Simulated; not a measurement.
Write the native input for the program that does the following.

* Task: single point
* Functional: HSE(alpha, omega)
* Potentials or basis: all-electron PAW datasets made for the crystal
* Cutoff: 340 eV (chosen from the basis error)
* k mesh: 5 × 5 × 3
* Occupations: fermi-dirac, width 0.05 eV
* Spin: no spin polarisation
* Share of exact exchange: 0.5
* Screening of exact exchange: 0.2 1/A

The system is CuS.

```
CELL_PARAMETERS angstrom
3.62300 0.00000 0.00000
-1.81150 3.13761 0.00000
0.00000 0.00000 5.32036
ATOMIC_POSITIONS crystal
Cu 0.33333 0.66667 0.98421
S 0.66667 0.33333 0.89165
```

Measurements of this composition are mostly on another form, of space group No. 194.

The input as run:

input.yaml

```yaml
crystal:
  lattice:
    - [3.6230013332, 0.0, 0.0]
    - [-1.8115006666, 3.1376111925, 0.0]
    - [0.0, 0.0, 5.320356]
  atoms:
    - { symbol: Cu, position: [0.3333333333, 0.6666666667, 0.984214] }
    - { symbol: S, position: [0.6666666667, 0.3333333333, 0.891646] }
kpoints:
  mp_grid: { grid: [5, 5, 3] }
scf:
  occupations: { method: fermi_dirac, width: 0.05 }
hamiltonian:
  xc: { preset: hse06, exx: { coeff: 0.5, omega: 0.2 } }
  pseudopotentials: { kind: all_electron, datasets: crystal }
output:
  forces: true
  stress: true
```

Potentials or basis: all-electron PAW datasets made for the crystal.

Launch:

```sh
$ dft run input.yaml --threads 1 --pin off --max-ram 3072MiB --backend cpu --events-out ev --progress --plain --runs-dir out
```

Results of the run:

```yaml
Pressure: 0.3 GPa
Largest_force: 0.068 eV/Å
Band_gap_on_the_k_mesh: none (metal or under the smearing width)
```

Caveat: the k mesh is coarse (spacing up to 0.40 Å⁻¹), so the values aren't converged, least of all with exact exchange; the k mesh is thin for a metal, which can move the energy by tens of meV per atom; the run has no spin polarisation.

It took 6.5 min on 1 thread of Arm Neoverse V2, on a shared host, peak memory 0.99 GiB.
